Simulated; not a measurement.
**CdGa₂Se₄: a line through a two-coordinate scan**

One table from this session's results is given with a row withheld; the runs are named, their logs left out.

Program: an electronic-structure code. Level of theory: DFT PBE, scalar-relativistic, plane waves, PAW. These are calculated values, not measurements.

39 further runs of the same task are left out: 39 set aside as unsound or not needed.

## The system as given

It takes space group I-4 (No. 82, tetragonal). Conventional cell: a = 5.864 Å, b = 5.864 Å, c = 10.995 Å, α = 90.00°, β = 90.00°, γ = 90.00°. Cd (site symmetry -4) is surrounded by 4 Se at 2.68 Å. Ga (site symmetry -4) has 4 Se at 2.46 Å as nearest neighbours. Around Se (site symmetry 1) lie 2 Ga at 2.46 Å and 1 Cd at 2.68 Å.

As a file:

```cif
data_structure
_symmetry_space_group_name_H-M 'I-4'
_symmetry_Int_Tables_number 82
_cell_length_a 5.8641
_cell_length_b 5.8641
_cell_length_c 10.9949
_cell_angle_alpha 90.000
_cell_angle_beta 90.000
_cell_angle_gamma 90.000
_cell_volume 378.09
loop_
_atom_site_label
_atom_site_type_symbol
_atom_site_symmetry_multiplicity
_atom_site_Wyckoff_symbol
_atom_site_fract_x
_atom_site_fract_y
_atom_site_fract_z
_atom_site_occupancy
Cd1 Cd 2 a 0.00000 0.00000 0.00000 1
Ga1 Ga 2 c 0.00000 0.50000 0.25000 1
Ga2 Ga 2 b 0.50000 0.50000 0.00000 1
Se1 Se 8 g 0.27252 0.26159 0.13778 1
```

This cell was relaxed beforehand with the same method: volume 27.01 Å³/atom, gap on the mesh 1.34 eV.

## What is varied

The energy is mapped over volume and the cell's shape.

- volume per atom: 9 values from 22.68 to 31.33 Å³
- c/a of the conventional cell: 9 values from 1.662 to 2.115

Nothing else is relaxed (fractional coordinates fixed). Energies count from the relaxed crystal. Points are written as (first, second).

The first run:

File input.yaml:

```yaml
crystal:
  lattice:
    - [-2.7114327697, 2.7114327697, 5.3998183608]
    - [2.7114327697, -2.7114327697, 5.3998183608]
    - [2.7114327697, 2.7114327697, -5.3998183608]
  atoms:
    - { symbol: Cd, position: [0.0, 0.0, 0.0] }
    - { symbol: Ga, position: [0.75, 0.25, 0.5] }
    - { symbol: Ga, position: [0.5, 0.5, 0.0] }
    - { symbol: Se, position: [0.3993751884, 0.4102996677, 0.5341111635] }
    - { symbol: Se, position: [0.5897003323, 0.1238114958, 0.9890755206] }
    - { symbol: Se, position: [0.8761885042, 0.8652640249, 0.4658888365] }
    - { symbol: Se, position: [0.1347359751, 0.6006248116, 0.0109244794] }
basis:
  ecutwfc: 420
kpoints:
  mp_grid: { grid: [4, 4, 4] }
hamiltonian:
  xc: pbe
scf:
  occupations: { method: gaussian, width: 0.05 }
output:
  forces: true
  stress: true
  eigenvalues: true
```

Run with:

```sh
$ dft run input.yaml --threads 2 --pin off --max-ram 4096MiB --backend cpu --events-out ev --progress --plain --runs-dir out
```

Steps of the session up to this table: Point (22.68 Å³, 1.992); Point (23.77 Å³, 1.992); The run at (24.85 Å³, 1.992); The run at (25.93 Å³, 1.992); Point (27.01 Å³, 1.992); Grid point (28.09 Å³, 1.992); The run at (30.25 Å³, 1.992); The run at (31.33 Å³, 1.992).

One table of the session follows, with a row left open; its other results are not shown here.

| volume per atom (Å³) | energy (meV/atom) | slope (meV/atom per Å³) | pressure (GPa) | band gap on the k-mesh (eV) | largest force on an atom (eV/Å) |
| --- | --- | --- | --- | --- | --- |
| 22.68 | 159 | −83 | 13.3 | 1.91 | 1.27 |
| 23.77 | 85 | −55 | 8.8 | 1.72 | 0.90 |
| 24.85 | 38 | −32 | 5.2 | 1.55 | 0.59 |
| 25.93 | 14 | −14 | 2.3 | 1.41 | 0.35 |
| 27.01 | 6 | 0 | 0.0 | 1.27 | 0.20 |
| 28.09 | 12 | 11 | −1.8 | 1.15 | 0.23 |
| 29.17 | ? | ? | ? | ? | ? |
| 30.25 | 55 | 27 | −4.4 | 0.95 | 0.47 |
| 31.33 | 88 | 33 | −5.3 | 0.87 | 0.58 |

Q: Estimate the row for volume per atom (Å³) = 29.17 from the others.

Worked estimate for «energy (meV/atom)». A straight line through the neighbours (28.09, 12) and (30.25, 55) gives 12 + (55 − 12) × (29.17 − 28.09) / (30.25 − 28.09) = 34; a parabola fitted to 4 rows on both sides gives 29.

The run gave: energy (meV/atom): 29; slope (meV/atom per Å³): 20; pressure (GPa): −3.2; band gap on the k-mesh (eV): 1.05; largest force on an atom (eV/Å): 0.35. In «energy (meV/atom)» the line misses by +5 and the parabola by +0.

Energies count from the relaxed crystal. Rows without a step come from runs not printed here or follow by symmetry. Slopes come from the forces (and the stress, where the cell changes), not from differences of energies.

What this shows: The lowest point of the line is at 27.01 Å³, 6 meV/atom from the zero. The highest point computed, at 22.68 Å³, lies 153 meV/atom above the lowest. The cutoff or the k-mesh is coarse on purpose, so the map is rough. In some runs cutoff or mesh lie under the advised values, so their numbers carry a basis error.

Time and hardware: 10 timed runs behind this (inputs of 7 atoms) took 4.5 s to 8 min of wall time each (median 5.8 s), on 2 threads of Intel Xeon Platinum 8488C (Sapphire Rapids). Among them: PBE single point (8 runs), 4.5 to 8 s each; PBE cell relaxation, 2.3 min. Each time covers all that its run computed. The hosts were shared, and the program was a development build.
